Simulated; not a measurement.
# TiAu (Pm-3m): reference runs

Aim: a first look at TiAu with PBEsol, on the cell as given and on a disturbed one.

Program: an electronic-structure code. These are calculated values, not measurements. Logs are shortened: lines on timing, memory, paths and dates and some standing lists are left out, and cuts for length are marked.

### Step 1. The structure

Symmetry: Pm-3m, No. 221, cubic system. The conventional cell has a = 3.254 Å, b = 3.254 Å, c = 3.254 Å, α = 90.00°, β = 90.00°, γ = 90.00°. Around Au (site symmetry m-3m) lie 8 Ti at 2.82 Å. Ti (site symmetry m-3m) has 8 Au at 2.82 Å as nearest neighbours.

Measurements of this composition are mostly on another form, of space group No. 51.

### Step 2. Single point, PBEsol

Contents of input.yaml:

```yaml
crystal:
  lattice:
    - [3.254, 0.0, 0.0]
    - [0.0, 3.254, 0.0]
    - [0.0, 0.0, 3.254]
  atoms:
    - { symbol: Au, position: [0.0, 0.0, 0.0] }
    - { symbol: Ti, position: [0.5, 0.5, 0.5] }
hamiltonian:
  xc: pbesol
  pseudopotentials: { kind: paw }
kpoints:
  mp_grid: { grid: [8, 8, 8] }
scf:
  occupations: { method: fermi_dirac, width: 0.05 }
output:
  forces: true
  stress: true
  eigenvalues: true
  write_density: true
  write_potential: true
  elf: true
  volumetric_format: npy
```

Potentials or basis: built-in PAW.

Started as:

```
dft run input.yaml --threads 2 --pin off --max-ram 5632MiB --backend cpu --events-out ev --progress --plain --runs-dir out
```

Standard output:

```text
Warning: RAYON_NUM_THREADS=2 ignored (pool sized by the plan → 2); use --threads N
Engine: dft, aarch64-unknown-linux-gnu
Pseudopotentials: kind: paw
Pseudopotential: Au, paw, valence charge 19, recommended cutoff 420 eV (normal), Au.paw
Pseudopotential: Ti, paw, valence charge 12, recommended cutoff 420 eV (normal), Ti.paw
Functional definition: PBEsol
  exchange = pbesol_x
  correlation = pbesol_c
Crystal: 2 atoms, lattice volume = 34.455 Å³
Basis set: ecut = 420 eV, 691 PW (Γ), exchange–correlation on 48×48×48 points (8 copies of the dense FFT grid, shifted against one another)
Bands: 20, of which v1, the nominal top of the filled ones, is band 16 counted from 1 (15 counted from 0)
Symmetry: 48 space group operations
Space group: Pm-3m (ITA 221), of the structure as read, at distance tolerance 3.3e-5 Å
k-points: 35 of 512
Non-local potential: Au, projectors of the file, l = 0: 3, l = 1: 2, l = 2: 2, l = 3: 1
Non-local potential: Ti, projectors of the file, l = 0: 3, l = 1: 2, l = 2: 3, l = 3: 1
PAW form: soft (Blöchl's): semilocal exchange-correlation on the pseudo side does not see the compensation charge
PAW frozen core: Au, regenerated for the run's functional, and the local potential with it (the file was generated under x = pbe(κ = 0.804, μ = 0.2195149727645171), c = pbe(β = 0.06672455060314922))
PAW frozen core: Ti, regenerated for the run's functional, and the local potential with it (the file was generated under x = pbe(κ = 0.804, μ = 0.2195149727645171), c = pbe(β = 0.06672455060314922))
PAW one-centre angular grid: Au, 590 points (default); XC on 64 Gauss nodes
PAW one-centre angular grid: Ti, 590 points (default); XC on 64 Gauss nodes
Initial density: superposition of atomic densities (neutral atoms: chi_scale 0, normalization atom), corrected by the library's trained network
Initial wavefunctions: pseudopotential atomic-orbital guess
Functional: x = pbesol(κ = 0.804, μ = 0.12345679012345678), c = pbesol(β = 0.046)
SCF iter   1: F=—  HF=-15481.671638 eV  |F-HF|=—  |Δ(HF+E_count)|=         —  Δρ=7.51e-3  dr2=1.35e-2  ethr=1.77e-3  ⟨swp⟩=4.2  Hψ=2650  notcnv=0
preconditioner: auto → none  [metal: Δε(μ)=0.046 eV  Ē_g=5.953 eV  σ=0.050 eV  W_gap=0.23  n_scr=6 (ndim 8)  ℏωp=24.5 eV  f_vac=0.000  D(μ)=4.14/eV (n_scr^D=56)  sad-step TF]
SCF iter   2: F=—  HF=-15481.669758 eV  |F-HF|=—  |Δ(HF+E_count)|=   1.88e-3  Δρ=4.14e-3  dr2=4.20e-3  ethr=4.36e-5  ⟨swp⟩=2.0  Hψ=1102  notcnv=0
SCF iter   3: F=—  HF=-15481.668884 eV  |F-HF|=—  |Δ(HF+E_count)|=   8.75e-4  Δρ=3.11e-4  dr2=3.08e-5  ethr=1.36e-5  ⟨swp⟩=2.3  Hψ=1139  notcnv=0
SCF iter   4: F=—  HF=-15481.668863 eV  |F-HF|=—  |Δ(HF+E_count)|=   2.08e-5  Δρ=1.26e-4  dr2=5.30e-6  ethr=9.93e-8  ⟨swp⟩=2.3  Hψ=1060  notcnv=0
iter 5 did not close the SCF: its close was put off for the readings that it lacked (scf_convergence_deferred on its scf_iter line)
SCF iter   5: F=-15481.668862 eV  HF=-15481.668862 eV  |F-HF|=2.83e-9  |Δ(HF+E_count)|=   1.16e-6  Δρ=1.37e-5  dr2=3.84e-8  ethr=1.71e-8  ⟨swp⟩=2.3  Hψ=1123  notcnv=0
SCF iter   6: F=-15481.668862 eV  HF=-15481.668862 eV  |F-HF|=6.44e-10  |Δ(HF+E_count)|=   1.11e-8  Δρ=2.07e-6  dr2=7.84e-10  ethr=1.24e-10  ⟨swp⟩=4.9  Hψ=3886  notcnv=0
SCF 1 converged in 6 iterations: F = -15481.668862 eV  dr2 = 7.84e-10
SCF converged after 6 iterations
Free energy (F): -15481.668862 eV
Harris-Foulkes:  -15481.668862 eV  (|F-HF|=6.44e-10)
Internal energy: -15481.635471 eV  (E = F + TS)
E sigma→0 (E₀):  -15481.652167 eV
Entropy (-TS):   -0.033390 eV (-16.695 meV/atom)
Fermi energy:    17.226598 eV
--- Per-component energies (eV) ---
  E_band       = -403.478389
  E_kinetic    = 874.623606
  E_local      = -2667.973880  (includes V_loc(G=0)·N_el)
  E_nonlocal   = 83.367883
  E_hartree    = 1117.372784
  E_xc         = -324.035975
  E_vxc        = -397.115250  (∫ρ·V_xc dr)
  E_paw        = -10586.026921  (= ΣΔE_a)
  E_vpaw       = -531.128101  (= ΣTr[D̂ρ^β])
  E_aug_tail   = 0.001507  (compensation charges beyond the density's cutoff)
  E_ewald      = -3979.413339
  E_core_change = 0.448863  (= ΣΔE_core)
  E_smearing   = -0.033390  (= −TS)
  E_closure    = 0.000000  (closes the sum)
  Σ components = -15481.668862   (vs F -15481.668862, Δ=0.00e0)
--- Forces (eV/Å), atoms counted from 1 ---
  atom   1  Au     0.00000000     0.00000000     0.00000000
  atom   2  Ti     0.00000000    -0.00000000     0.00000000
  max |Σ_I F_I| component: 5.89e-29 eV/Å
--- Stress (GPa, compression-positive) ---
       -4.975514       0.000000       0.000000
        0.000000      -4.975514      -0.000000
        0.000000      -0.000000      -4.975514
  P = ⅓ Tr σ = -4.9755 GPa (-49.755 kbar)
--- Band table (eV; the first three rows and the last of 35) ---
  k-point 0: bands = ["-89.0729", "-40.4199", "-40.4199", "-40.4199", "-40.0298", "-16.3116", "-16.3116", "-16.3116", "8.5003", "10.9792", "10.9792", "12.8534", "12.8534", "12.8534", "17.4776", "17.4776", "19.1535", "19.1535", "19.1535", "23.8769"]
  k-point 1: bands = ["-89.0728", "-40.4278", "-40.4196", "-40.4196", "-40.0240", "-16.3312", "-16.3106", "-16.3106", "8.7712", "11.0576", "11.1369", "12.7941", "12.7941", "12.8932", "17.3330", "17.5038", "18.7882", "18.7882", "19.0788", "22.6198"]
  k-point 2: bands = ["-89.0726", "-40.4461", "-40.4188", "-40.4188", "-40.0107", "-16.3782", "-16.3082", "-16.3082", "9.5043", "11.2612", "11.5935", "12.6544", "12.6544", "12.9929", "16.9706", "17.2971", "18.1281", "18.1281", "18.8957", "20.6713"]
  k-point 34: bands = ["-89.0713", "-40.4414", "-40.4414", "-40.4414", "-39.9987", "-16.4144", "-16.4144", "-16.4144", "11.5133", "11.5133", "11.5133", "13.9278", "13.9278", "15.2887", "15.2887", "15.2887", "19.4043", "19.4043", "19.5151", "24.7209"]
```

rho_z.tsv:

```text
# z_ang	rho[e/angstrom^3]
# format = dft-planar-average/11
# lattice	3.254000000	0.000000000	0.000000000
# lattice	0.000000000	3.254000000	0.000000000
# lattice	0.000000000	0.000000000	3.254000000
# sites	2
# site	79	0.000000000	0.000000000	0.000000000
# site	22	1.627000000	1.627000000	1.627000000
0.000000	1.665915e0
0.135583	1.583779e0
0.271167	1.368950e0
0.406750	1.087003e0
0.542333	8.043341e-1
0.677917	5.709032e-1
[... 16 lines left out ...]
2.982833	1.368950e0
3.118417	1.583779e0
```

v_z.tsv:

```text
# z_ang	v_es[eV]	v_tot[eV]
# format = dft-planar-average/11
# xc	pbesol
# density_cutoff_ev	1680
# datasets	Au=:simpson_from_first_knot:soft:shift=-1073664	Ti=:simpson_from_first_knot:soft:shift=-797321
# lattice	3.254000000	0.000000000	0.000000000
# lattice	0.000000000	3.254000000	0.000000000
# lattice	0.000000000	0.000000000	3.254000000
# sites	2
# site	79	0.000000000	0.000000000	0.000000000
# site	22	1.627000000	1.627000000	1.627000000
0.000000	5.982232e0	-7.917145e0
0.135583	6.169603e0	-7.617909e0
0.271167	6.762083e0	-6.708938e0
0.406750	7.788591e0	-5.190964e0
0.542333	9.198246e0	-3.171831e0
0.677917	1.065386e1	-1.144106e0
[... 16 lines left out ...]
2.982833	6.762083e0	-6.708938e0
3.118417	6.169603e0	-7.617909e0
```

Wall time 1.2 s (2 threads of Arm Neoverse V1, shared host); peak memory 0.31 GiB.

Results:

```yaml
Free_energy: -15481.6689 eV
Pressure: -5.0 GPa
Band_gap_on_the_k_mesh: none (metal or under the smearing width)
```

Levels at points of the mesh, in eV from the Fermi level:
```csv
k point,band 12,band 13,band 14,band 15,band 16,band 17,band 18,band 19,band 20
"(0.00, 0.00, 0.00)",-4.37,-4.37,-4.37,0.25,0.25,1.93,1.93,1.93,6.65
"(0.00, 0.00, -0.50)",-4.76,-4.08,-3.92,-2.43,-0.81,0.22,0.22,1.40,2.56
"(0.00, -0.50, -0.50)",-5.19,-3.34,-2.10,-0.37,-0.37,0.68,1.91,1.91,2.12
"(-0.50, -0.50, -0.50)",-3.30,-3.30,-1.94,-1.94,-1.94,2.18,2.18,2.29,7.49
```

Caveat: the PAW data sets come from PBE, with cores solved anew for the run's functional, which leaves a small shift of forces and pressure. The run has no spin-orbit coupling, so splittings on Au are missing.

### Step 3. Single point, PBEsol (atoms moved at random, drawn with an rms of 0.05 Å)

Contents of input.yaml:

```yaml
crystal:
  lattice:
    - [3.254, 0.0, 0.0]
    - [0.0, 3.254, 0.0]
    - [0.0, 0.0, 3.254]
  atoms:
    - { symbol: Au, position: [0.004254, -0.013781, 0.007394] }
    - { symbol: Ti, position: [0.50773, 0.502898, 0.501756] }
hamiltonian:
  xc: pbesol
  pseudopotentials: { kind: paw }
kpoints:
  mp_grid: { grid: [8, 8, 8] }
scf:
  occupations: { method: fermi_dirac, width: 0.05 }
output:
  forces: true
  stress: true
  eigenvalues: true
```

Potentials or basis: built-in PAW.

Started as:

```
dft run input.yaml --threads 2 --pin off --max-ram 5632MiB --backend cpu --events-out ev --progress --plain --runs-dir out
```

Standard output:

```text
Warning: RAYON_NUM_THREADS=2 ignored (pool sized by the plan → 2); use --threads N
[... 7 set-up lines as earlier in the session ...]
Crystal: 2 atoms, lattice volume = 34.455 Å³
Basis set: ecut = 420 eV, 691 PW (Γ), exchange–correlation on 48×48×48 points (8 copies of the dense FFT grid, shifted against one another)
Bands: 20, of which v1, the nominal top of the filled ones, is band 16 counted from 1 (15 counted from 0)
Symmetry: 1 space group operations
Space group: P1 (ITA 1), of the structure as read, at distance tolerance 3.3e-5 Å
k-points: 260 of 512 (time reversal used)
[... 10 set-up lines as earlier in the session ...]
SCF iter   1: F=—  HF=-15481.667672 eV  |F-HF|=—  |Δ(HF+E_count)|=         —  Δρ=7.47e-3  dr2=1.35e-2  ethr=1.77e-3  ⟨swp⟩=4.2  Hψ=19713  notcnv=0
preconditioner: auto → none  [metal: Δε(μ)=0.033 eV  Ē_g=5.959 eV  σ=0.050 eV  W_gap=0.17  n_scr=6 (ndim 8)  ℏωp=24.5 eV  f_vac=0.000  D(μ)=4.12/eV (n_scr^D=56)  sad-step TF]
SCF iter   2: F=—  HF=-15481.665785 eV  |F-HF|=—  |Δ(HF+E_count)|=   1.89e-3  Δρ=4.10e-3  dr2=4.17e-3  ethr=4.35e-5  ⟨swp⟩=2.0  Hψ=8187  notcnv=0
SCF iter   3: F=—  HF=-15481.664915 eV  |F-HF|=—  |Δ(HF+E_count)|=   8.71e-4  Δρ=3.14e-4  dr2=3.09e-5  ethr=1.35e-5  ⟨swp⟩=2.3  Hψ=8429  notcnv=0
SCF iter   4: F=—  HF=-15481.664897 eV  |F-HF|=—  |Δ(HF+E_count)|=   1.78e-5  Δρ=1.38e-4  dr2=6.07e-6  ethr=9.96e-8  ⟨swp⟩=2.2  Hψ=7948  notcnv=0
SCF iter   5: F=—  HF=-15481.664895 eV  |F-HF|=—  |Δ(HF+E_count)|=   1.47e-6  Δρ=2.15e-5  dr2=1.19e-7  ethr=1.96e-8  ⟨swp⟩=2.3  Hψ=8253  notcnv=0
SCF iter   6: F=-15481.664895 eV  HF=-15481.664895 eV  |F-HF|=1.64e-8  |Δ(HF+E_count)|=   4.76e-9  Δρ=8.80e-6  dr2=2.16e-8  ethr=3.23e-10  ⟨swp⟩=4.1  Hψ=16747  notcnv=0
SCF 1 converged in 6 iterations: F = -15481.664895 eV  dr2 = 2.16e-8
SCF converged after 6 iterations
Free energy (F): -15481.664895 eV
Harris-Foulkes:  -15481.664895 eV  (|F-HF|=1.64e-8)
Internal energy: -15481.631586 eV  (E = F + TS)
E sigma→0 (E₀):  -15481.648241 eV
Entropy (-TS):   -0.033310 eV (-16.655 meV/atom)
Fermi energy:    17.224977 eV
--- Per-component energies (eV) ---
  E_band       = -403.535925
  E_kinetic    = 874.671283
  E_local      = -2669.298697  (includes V_loc(G=0)·N_el)
  E_nonlocal   = 83.360775
  E_hartree    = 1117.999697
  E_xc         = -324.051823
  E_vxc        = -397.136363  (∫ρ·V_xc dr)
  E_paw        = -10586.030143  (= ΣΔE_a)
  E_vpaw       = -531.135681  (= ΣTr[D̂ρ^β])
  E_aug_tail   = 0.001500  (compensation charges beyond the density's cutoff)
  E_ewald      = -3978.733041
  E_core_change = 0.448863  (= ΣΔE_core)
  E_smearing   = -0.033310  (= −TS)
  E_closure    = 0.000000  (closes the sum)
  Σ components = -15481.664895   (vs F -15481.664895, Δ=0.00e0)
--- Forces (eV/Å), atoms counted from 1 ---
  atom   1  Au     0.02710689     0.12620842    -0.04386349
  atom   2  Ti    -0.02706983    -0.12603013     0.04380778
  max |Σ_I F_I| component: 1.78e-4 eV/Å
--- Stress (GPa, compression-positive) ---
       -4.837644       0.031949      -0.011027
        0.031949      -4.852898      -0.051735
       -0.011027      -0.051735      -4.839102
  P = ⅓ Tr σ = -4.8432 GPa (-48.432 kbar)
--- Band table (eV; the first three rows and the last of 260) ---
  k-point 0: bands = ["-89.0773", "-40.4255", "-40.4250", "-40.4230", "-40.0262", "-16.3107", "-16.3101", "-16.3056", "8.5009", "10.9718", "10.9794", "12.8435", "12.8525", "12.8526", "17.4659", "17.4795", "19.1501", "19.1506", "19.1572", "23.8800"]
  k-point 1: bands = ["-89.0772", "-40.4331", "-40.4249", "-40.4226", "-40.0205", "-16.3298", "-16.3095", "-16.3047", "8.7718", "11.0546", "11.1319", "12.7852", "12.7925", "12.8907", "17.3245", "17.5018", "18.7910", "18.7952", "19.0787", "22.6234"]
  k-point 2: bands = ["-89.0770", "-40.4513", "-40.4241", "-40.4218", "-40.0074", "-16.3768", "-16.3071", "-16.3022", "9.5048", "11.2560", "11.5892", "12.6459", "12.6509", "12.9880", "16.9658", "17.2934", "18.1322", "18.1467", "18.9000", "20.6736"]
  k-point 259: bands = ["-89.0757", "-40.4469", "-40.4465", "-40.4443", "-39.9955", "-16.4135", "-16.4129", "-16.4083", "11.5104", "11.5112", "11.5112", "13.9218", "13.9240", "15.2837", "15.2914", "15.2920", "19.4041", "19.4081", "19.5177", "24.5621"]
```

Wall time 7 s (2 threads of Arm Neoverse V1, shared host); peak memory 0.46 GiB.

Results:

```
Free energy            : -15481.6649 eV
Pressure               : -4.8 GPa
Largest force          : 0.136 eV/Å
Band gap on the k mesh : none (metal or under the smearing width)
```

Forces in eV/Å, atoms in the order of the input:
```
Au   0.027  0.126 -0.044
Ti  -0.027 -0.126  0.044
```

Stress tensor (GPa, compression positive):
```
-4.84  0.03 -0.01
 0.03 -4.85 -0.05
-0.01 -0.05 -4.84
```

Levels at points of the mesh, in eV from the Fermi level:
| k point | band 13 | band 14 | band 15 | band 16 | band 17 | band 18 | band 19 | band 20 |
| --- | --- | --- | --- | --- | --- | --- | --- | --- |
| (0.00, 0.00, 0.00) | -4.37 | -4.37 | 0.24 | 0.25 | 1.93 | 1.93 | 1.93 | 6.66 |
| (0.00, 0.00, -0.50) | -4.09 | -3.92 | -2.43 | -0.80 | 0.23 | 0.24 | 1.41 | 2.56 |
| (0.00, -0.50, 0.00) | -4.09 | -3.92 | -2.43 | -0.80 | 0.23 | 0.23 | 1.41 | 2.57 |
| (0.00, -0.50, -0.50) | -3.35 | -2.09 | -0.37 | -0.37 | 0.69 | 1.91 | 1.92 | 2.13 |
| (-0.50, 0.00, 0.00) | -4.09 | -3.92 | -2.43 | -0.80 | 0.23 | 0.24 | 1.41 | 2.56 |
| (-0.50, 0.00, -0.50) | -3.35 | -2.10 | -0.37 | -0.37 | 0.68 | 1.90 | 1.90 | 2.12 |
| (-0.50, -0.50, 0.00) | -3.35 | -2.09 | -0.37 | -0.37 | 0.69 | 1.91 | 1.92 | 2.13 |
| (-0.50, -0.50, -0.50) | -3.30 | -1.94 | -1.93 | -1.93 | 2.18 | 2.18 | 2.29 | 7.34 |

Caveat: the PAW data sets come from PBE, with cores solved anew for the run's functional, which leaves a small shift of forces and pressure. The run has no spin-orbit coupling, so splittings on Au are missing.
